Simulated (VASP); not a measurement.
**Si2N2O (Sinoite) under changes of volume**

One of the cells (12.048 Å³/atom); the others are scaled copies at fixed shape and fractional positions:

```
Si O N
1.0
     4.46387   -2.76469    0.00000
     4.46387    2.76469    0.00000
     0.00000    0.00000    4.88111
Si O N
4 2 4
Direct
  0.02780 0.33380 0.23100
  0.97220 0.66620 0.73100
  0.66620 0.97220 0.23100
  0.33380 0.02780 0.73100
  0.78750 0.21250 0.27000
  0.21250 0.78750 0.77000
  0.09130 0.34410 0.87600
  0.90870 0.65590 0.37600
  0.65590 0.90870 0.87600
  0.34410 0.09130 0.37600
```

```yaml
Program: VASP 6.6.1
Functional: PBE
Potentials_or_basis: VASP PAW PBE potentials, release 64 (Si, O, N)
Cutoff: 520 eV
k_mesh: 6 × 6 × 6
Occupations: fermi-dirac, width 0.05 eV
Spin: no spin polarisation
```

```csv
volume (Å³/atom),energy over the lowest point (meV/atom),pressure (GPa),gap on the mesh (eV),largest force (eV/Å)
11.103,67.75,22.2,5.62,2.377
11.339,?,?,?,?
11.575,18.86,11.0,5.35,2.259
12.048,0.00,1.8,5.05,2.152
12.284,0.13,-2.2,4.89,2.104
12.520,5.84,-5.8,4.72,2.057
```

What does the run at 11.339 Å³/atom give?

Energy over the lowest point 39.17 meV/atom; pressure 16.3 GPa; gap on the mesh 5.49 eV; largest force 2.316 eV/Å.

Worked out: A Birch-Murnaghan fit of order 3 (a polynomial in V^(-2/3)) to the other rows has its minimum at 12.16 Å³/atom with B0 = V·E''(V) = 205 GPa and B' = 4.1 at fixed shape and positions, which overstates the stiffness. It gives 39.17 meV/atom at 11.339 Å³/atom, against the run's 39.17, and -dE/dV = 16.5 GPa, against 16.3. A parabola through the other rows of the gap, of slope -6.46 eV per unit of ln V (its deformation potential) there, gives 5.49 eV, against the run's 5.49.

Energies are extrapolated to zero smearing.

Caveats: forces of over 1 eV/Å show positions far from the minimum, so gaps and moduli don't describe the material at rest.

A mesh can miss the band edges.

Timing: 6 timed runs behind this (PBE equation of state; inputs of 10 atoms) took 2.8 to 4 min of wall time each (median 3.2 min), on one MPI rank of Intel Xeon Platinum 8488C (Sapphire Rapids). Launch command: `mpirun -np 1 vasp_std > vasp.out`. The hosts were shared with other jobs, which can slow a run.
